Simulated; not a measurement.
Runs of the program on NiSe (Sederholmite). Symmetry: P6_3/mmc, No. 194, hexagonal system. Conventional cell: a = 3.661 Å, b = 3.661 Å, c = 5.356 Å, α = 90.00°, β = 90.00°, γ = 120.00°. Around Se (site symmetry -6m2) lie 6 Ni at 2.50 Å. Ni (site symmetry -3m) has 6 Se at 2.50 Å and 2 Ni at 2.68 Å as nearest neighbours.

| task | level | spin | U | k mesh | smearing | hubbard projectors | double counting | atoms under strain | gap on the mesh (eV) | pressure (GPa) | moment (μB) |
| --- | --- | --- | --- | --- | --- | --- | --- | --- | --- | --- | --- |
| density of states | PBEsol+D3(BJ)+U | collinear, antiferromagnetic start | Ni d U = 5 eV | 8 × 8 × 5 | fermi-dirac 0.1 eV | ortho-atomic (the default) | fll (the default) | - | none | -1.5 | 0.00 |
| elastic constants | PBEsol | collinear, ferromagnetic start | - | 6 × 6 × 4 | fermi-dirac 0.05 eV | - | - | relaxed | none | (a) | 0.00 |
| phonons | PBEsol | collinear, ferromagnetic start | - | 6 × 6 × 4 | fermi-dirac 0.05 eV | - | - | - | none | - | 0.00 |
| single point | PBEsol | collinear, ferromagnetic start | - | 8 × 8 × 5 | gaussian 0.02 eV | - | - | - | none | -6.3 | 0.00 |

Alike in all rows: potentials or basis built-in PAW; cell as given; cutoff (eV) 420.

**Question.** Estimate the missing entries.

**Answer.** (a) -6.4.

Caveats: the PAW data sets come from PBE, with cores solved anew for the run's functional, which leaves a small shift of forces and pressure; the magnetic or orbital state may not be the lowest (some runs); pairwise dispersion overbinds metals, which lowers pressure and volume (some runs); the cell is more than 3 GPa from zero pressure, which shifts response properties (some runs); the elastic tensor has a negative eigenvalue, so either the cell is unstable as it stands or the mesh is too thin (some runs); the starting moments weren't kept (some runs).

A k mesh can miss the band edges, and the runs leave out spin-orbit coupling on Se.

A gap of «none» marks a metal or a gap under the smearing width.

Timing: 4 timed runs behind this took 4.9 to 47 s of wall time each, on 2 threads of Intel Xeon Platinum 8488C (Sapphire Rapids). Among them: PBEsol single point (4 atoms), 4.9 s; PBEsol elastic-constant run (4 atoms), 33 s; PBEsol phonon run, 47 s. Launch command: `dft run input.yaml --threads 2 --pin off --max-ram 5632MiB --backend cpu --events-out ev --progress --plain --runs-dir out`. Each time covers all that its run computed. The hosts were shared with other jobs. The program was a development build.
